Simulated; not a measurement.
Crystal: NiTe2 (Melonite).

```
Te Ni
1.0
     3.86100    0.00000    0.00000
    -1.93050    3.34372    0.00000
     0.00000    0.00000    5.29700
Te Ni
2 1
Direct
  0.66667 0.33333 0.75000
  0.33333 0.66667 0.25000
  0.00000 0.00000 0.00000
```

| Property | Result |
| --- | --- |
| Program | unnamed code |
| Task | relaxation of cell and atoms |
| Functional | revPBE |
| Potentials or basis | built-in PAW |
| Cutoff | 420 eV (not typed: the program's choice for these potentials) |
| k mesh | 8 × 8 × 5 |
| Occupations | fermi-dirac, width 0.05 eV |
| Spin | collinear spin, ferromagnetic start |
| Starting moments | [0.0, 0.0, 1.0] μB |

At the start: volume 22.79 Å³/atom.

Problem. How do energy, volume and symmetry change on relaxing?

Solution. It ends after 6 steps and the volume is 24.25 Å³/atom (+6.4 %); space group P-3m1 (No. 164, to 0.05 Å); moment 0.00 μB per cell.

The path:
```csv
step,energy change (eV),largest force (eV/Å),volume (Å³)
1,0.0000,0.0285,68.38
2,-0.0262,0.0466,71.93
3,-0.0270,0.0100,72.38
4,-0.0273,0.0138,72.68
5,-0.0274,0.0003,72.74
6,-0.0282,0.0004,72.74
```

Final structure:
```cif
data_structure
_symmetry_space_group_name_H-M 'P 1'
_symmetry_Int_Tables_number 1
_cell_length_a 3.9129
_cell_length_b 3.9129
_cell_length_c 5.4859
_cell_angle_alpha 90.000
_cell_angle_beta 90.000
_cell_angle_gamma 120.000
_cell_volume 72.74
loop_
_atom_site_label
_atom_site_type_symbol
_atom_site_fract_x
_atom_site_fract_y
_atom_site_fract_z
_atom_site_occupancy
Te1 Te 0.66667 0.33333 0.76135 1
Te2 Te 0.33333 0.66667 0.23865 1
Ni1 Ni 0.00000 0.00000 0.00000 1
```

Caveat: the plane-wave basis is chosen anew once the cell has moved, so the energies of steps on either side of that aren't comparable; this functional lacks dispersion, which binds the layers, so the pressure and a relaxed spacing across them are unreliable; the PAW data sets come from PBE, with cores solved anew for the run's functional, which leaves a small shift of forces and pressure; the starting moments weren't kept.

Run time: the revPBE cell relaxation behind this (3 atoms in its input) took 15 s of wall time on 2 threads of AMD EPYC 9R45 (Zen 5), with a peak memory of 0.54 GiB. Launch command: `dft run input.yaml --threads 2 --pin off --max-ram 5632MiB --backend cpu --events-out ev --progress --plain --runs-dir out`. The host was shared, so the time is rough. The program was a development build.
